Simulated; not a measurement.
# How CuCl answers to pressure

```cif
data_structure
_symmetry_space_group_name_H-M 'P 1'
_symmetry_Int_Tables_number 1
_cell_length_a 3.9100
_cell_length_b 3.9100
_cell_length_c 6.4200
_cell_angle_alpha 90.000
_cell_angle_beta 90.000
_cell_angle_gamma 120.000
_cell_volume 85.00
loop_
_atom_site_label
_atom_site_type_symbol
_atom_site_fract_x
_atom_site_fract_y
_atom_site_fract_z
_atom_site_occupancy
Cu1 Cu 0.33333 0.66667 0.00000 1
Cu2 Cu 0.66667 0.33333 0.50000 1
Cl1 Cl 0.33333 0.66667 0.38500 1
Cl2 Cl 0.66667 0.33333 0.88500 1
```

The runs use the primitive cell with vectors (3.910, 0.000, 0.000), (-1.955, 3.386, 0.000), (0.000, 0.000, 6.420) Å, to which the k mesh refers.

Conventional cell: a = 3.910 Å, b = 3.910 Å, c = 6.420 Å, α = 90.00°, β = 90.00°, γ = 120.00°. Around Cu (atom 1) lie 4 Cl at 2.38 to 2.47 Å. Cl (atom 3) has 4 Cu at 2.38 to 2.47 Å as nearest neighbours.

The cell comes from COD entry 9008865, which wasn't checked; take it as a given geometry.

All numbers below come from DFT, PBEsol, all-electron LAPW, scalar-relativistic.

Sampling and basis: a Γ-centred 12×12×7 k mesh, Fermi–Dirac smearing of 0.03 eV, basis error target 0.5 meV/atom, no spin polarisation.

The cell is scaled evenly with fractional coordinates held. Semilocal gaps are too small, but their slopes usually carry over better; a slope of a few tenths of an eV per unit of ln V is near zero and can change sign within a few per cent of volume.

| V/V(cell) | P (GPa) | gap on the k mesh (eV) |
| --- | --- | --- |
| 0.9600 | -4.55 | 0.401 |
| 0.9800 | -5.26 | 0.369 |
| 0.9900 | -5.59 | 0.354 |
| 1.0000 | -5.89 | 0.339 |
| 1.0100 | -6.16 | 0.326 |
| 1.0200 | -6.42 | 0.312 |
| 1.0400 | -6.88 | 0.288 |
| 1.0600 | -7.28 | 0.265 |

(1) From the rows at 0.9900 and 1.0100, what is the bulk modulus at the cell's volume?

(2) What are the gap's volume deformation potential and pressure coefficient?

(3) Predict the row at V/V(cell) = 0.9400. How far is a linear estimate of P off?

Results:

(1) B = −ΔP/Δln V = −[(-6.16) − (-5.59)]/0.02000 = 28.5 GPa. This is the modulus at -5.89 GPa, not at zero pressure.

(2) dEg/dln V = (0.326 − 0.354)/0.02000 = -1.40 eV, and dEg/dP = −(dEg/dln V)/B = 49 meV/GPa: pressure widens the gap.

(3) P = -3.71 GPa, gap 0.436 eV. The linear estimate P(cell) − B ln(V/V(cell)) = -4.13 GPa misses by 0.42 GPa, since the modulus grows under compression.

Run times: 9 timed runs behind this (inputs of 4 atoms) needed 53 s to 4.1 min of wall time each (median 3.5 min), on one thread of AMD EPYC 9R45 (Zen 5) or Arm Neoverse V1. Launch command: `dft run input.yaml --threads 1 --pin off --max-ram 4096MiB --backend cpu --events-out ev --progress --plain --runs-dir out`. The hosts were shared, so the times are rough. The program was a development build.
